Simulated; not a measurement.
Crystal: CsBr.

```
Cs Br
1.0
     4.32562    0.00000    0.00000
     0.00000    4.32562    0.00000
     0.00000    0.00000    4.32562
Cs Br
1 1
Cartesian
  0.0000 0.0000 0.0000
  2.1628 2.1628 2.1628
```

The cell comes from a database or a generator and needn't be the stable form of this composition.

| Quantity | Value |
| --- | --- |
| Program | unnamed code |
| Task | relaxation of cell and atoms |
| Functional | LDA |
| Potentials or basis | all-electron LAPW, scalar-relativistic |
| Basis error allowed | 0.001 eV/atom |
| k mesh | 6 × 6 × 6 |
| Occupations | fermi-dirac, width 0.05 eV |
| Spin | no spin polarisation |

At the start: volume 40.47 Å³/atom.

**Question.** How do energy, volume and symmetry change on relaxing?

**Answer.** Over 5 steps the energy falls by 35.3 meV/atom and the volume is 35.48 Å³/atom (-12.3 %); space group Pm-3m (No. 221, to 0.05 Å).

Step by step:
```
step  energy change (eV)  largest force (eV/Å)  volume (Å³)
   1              0.0000                0.0000        80.94
   2             -0.0440                0.0000        76.74
   3             -0.0667                0.0000        68.97
   4             -0.0705                0.0000        70.97
   5             -0.0705                0.0000        70.97
```

Final structure:
```yaml
crystal:
  lattice:
    - [4.14019, 0.00000, 0.00000]
    - [0.00000, 4.14019, 0.00000]
    - [0.00000, 0.00000, 4.14019]
  atoms:
    - { symbol: Cs, position: [0.00000, 0.00000, 0.00000] }
    - { symbol: Br, position: [0.50000, 0.50000, 0.50000] }
```

The LDA cell relaxation behind this (2 atoms in its input) needed 12 s of wall time on one thread of Arm Neoverse V2, with a peak memory of 0.25 GiB. Command: `dft run input.yaml --threads 1 --pin off --max-ram 3072MiB --backend cpu --events-out ev --progress --plain --runs-dir out`. The host was shared, and the program was a development build.
